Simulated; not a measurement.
Crystal: NiS (Millerite).

```
Ni S
1.0
     4.80950    2.77677    1.04997
    -4.80950    2.77677    1.04997
     0.00000   -5.55353    1.04997
Ni S
3 3
Direct
  0.26362 0.00019 0.00019
  0.00019 0.00019 0.26362
  0.00019 0.26362 0.00019
  0.39160 0.72880 0.72880
  0.72880 0.72880 0.39160
  0.72880 0.39160 0.72880
```

- Program: an electronic-structure code
- Task: relaxation of cell and atoms
- Functional: RPBE
- Dispersion: D3(BJ)
- Potentials or basis: built-in PAW
- Cutoff: 420 eV (not typed: the program's choice for these potentials)
- k mesh: 9 × 9 × 9
- Occupations: fermi-dirac, width 0.05 eV
- Spin: collinear spin, ferromagnetic start
- Starting moments: [1.0, 1.0, 1.0, 0.0, 0.0, 0.0] μB

At the start: volume 14.02 Å³/atom.

**Question.** How do energy, volume and symmetry change on relaxing?

**Answer.** It ends after 7 steps and the volume is 12.25 Å³/atom (-12.7 %); space group R3m (No. 160, to 0.05 Å); moment 0.00 μB per cell.

The path:
```tsv
step	energy change (eV)	largest force (eV/Å)	volume (Å³)
1	0.0000	0.3394	84.13
2	-0.4829	0.2646	78.30
3	-0.6235	0.2526	72.23
4	-0.6404	0.0392	73.68
5	-0.6411	0.0224	73.51
6	-0.6412	0.0027	73.47
7	-0.6365	0.0023	73.47
```

Final structure:
```
CELL_PARAMETERS angstrom
4.60014 2.65589 1.00227
-4.60014 2.65589 1.00227
0.00000 -5.31178 1.00227
ATOMIC_POSITIONS crystal
Ni 0.27607 0.00717 0.00717
Ni 0.00717 0.00717 0.27607
Ni 0.00717 0.27607 0.00717
S 0.38164 0.72057 0.72057
S 0.72057 0.72057 0.38164
S 0.72057 0.38164 0.72057
```

Caveat: the plane-wave basis is chosen anew once the cell has moved, so the energies of steps on either side of that aren't comparable; the volume moved by -13 % from the deposited cell, more than functionals usually miss; the PAW data sets come from PBE, with cores solved anew for the run's functional, which leaves a small shift of forces and pressure; the starting moments weren't kept.

Cost: the RPBE+D3(BJ) cell relaxation behind this (6 atoms in its input) took 2.8 min of wall time on 2 threads of Intel Xeon Platinum 8488C (Sapphire Rapids), with a peak memory of 0.81 GiB. Command: `dft run input.yaml --threads 2 --pin off --max-ram 5632MiB --backend cpu --events-out ev --progress --plain --runs-dir out`. The host was shared, and the program was a development build.
